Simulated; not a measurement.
## Structure optimisation: beryllium, hcp

Level of theory: DFT, LDA (PW92), plane waves (420 eV) with PAW, scalar-relativistic. The PAW files were generated under PBE, with cores re-solved for the functional.

k-point mesh 16×16×9, Fermi-Dirac smearing 0.1 eV, no spin polarisation. Cell and atoms relax.

Starting structure:

```yaml
crystal:
  lattice:
    - [2.2865984029, 0.0, 0.0]
    - [-1.1432992015, 1.9802523052, 0.0]
    - [0.0, 0.0, 3.5833]
  atoms:
    - { symbol: Be, position: [0.3333333333, 0.6666666667, 0.25] }
    - { symbol: Be, position: [0.6666666667, 0.3333333333, 0.75] }
hamiltonian:
  xc: lda
  pseudopotentials:
    kind: paw
    paw:
      Be: "pseudopotentials/Be.paw"
basis:
  ecutwfc: 420
  fft_grid_basis: typed
kpoints:
  mp_grid: { grid: [16, 16, 9], shift: [0, 0, 0] }
magnetization:
  spin_polarized: false
scf:
  occupations: { method: fermi_dirac, width: 0.1 }
relax:
  max_steps: 60
  f_tol: 0.01
  cell: {}
```

The pressure at the start is -8.4 GPa. By how much does the volume change?

From 8.11 to 7.55 Å³ per atom, -6.9 %. The final cell has a = 2.230 Å, c = 3.508 Å (c/a = 1.574).

How much energy does the relaxation gain?

15.5 meV per atom.

Path of the relaxation (the plane waves are chosen anew near the end, which can shift the energy a little):

```csv
step,E − E(final) (meV/atom),V (Å³/atom),P (GPa),max force (eV/Å)
0,15.47,8.113,-8.36,0.000
1,2.75,7.782,-3.77,0.000
2,-0.03,7.530,0.36,0.000
3,-0.05,7.551,-0.01,0.000
4,-0.05,7.551,-0.01,0.000
5,0.00,7.551,-0.02,0.000
```

A run of the calculation behind this (2 atoms in its input) took 1.4 s of wall time on 4 threads (processor not recorded). The program was a development build.
